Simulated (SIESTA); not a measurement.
Crystal: AlGaN2.

```
CELL_PARAMETERS angstrom
3.14528 0.00000 0.00000
-1.57264 2.72389 0.00000
0.00000 0.00000 5.09689
ATOMIC_POSITIONS crystal
Ga 0.66667 0.33333 0.49717
Al 0.00000 0.00000 0.99926
N 0.00000 0.00000 0.62816
N 0.66667 0.33333 0.11180
```

The cell comes from a database or a generator and needn't be the stable form of this composition.

Base run:

| Property | Result |
| --- | --- |
| Program | SIESTA 5.4.2 |
| Functional | PBE |
| Potentials or basis | PseudoDojo 0.4 standard (PBE files) |
| Basis | DZP (energy shift 0.003 Ry; two zetas on semicore shells) |
| Grid cutoff | 800 Ry |
| Energy shift | 0.003 Ry |
| k mesh | 10 × 10 × 5 |
| Occupations | fermi-dirac, width 0.05 eV |
| Spin | no spin polarisation |

Its results: band gap on the k mesh 2.99 eV, direct; pressure 7.3 GPa; largest force 0.074 eV/Å.

The run is repeated on the same cell with these changes: functional from PBE to PBEsol; potentials or basis from PseudoDojo 0.4 standard (PBE files) to PseudoDojo 0.4 standard (PBEsol files). What comes out?

Band gap on the k mesh 2.95 eV, direct; pressure 2.5 GPa; largest force 0.077 eV/Å.

Caveats: the basis of atomic orbitals isn't converged, which shifts pressures, moduli and gaps.

Wall times with 4 atoms in the input: PBEsol band structure, 3.2 min on one thread of Arm Neoverse V2; PBE single point, 3.9 min on one thread of Arm Neoverse V1. Launch command: `siesta AlGaN2.fdf > AlGaN2.out 2>&1`. Each time covers all that its run computed. The hosts were shared with other jobs, which can slow a run.
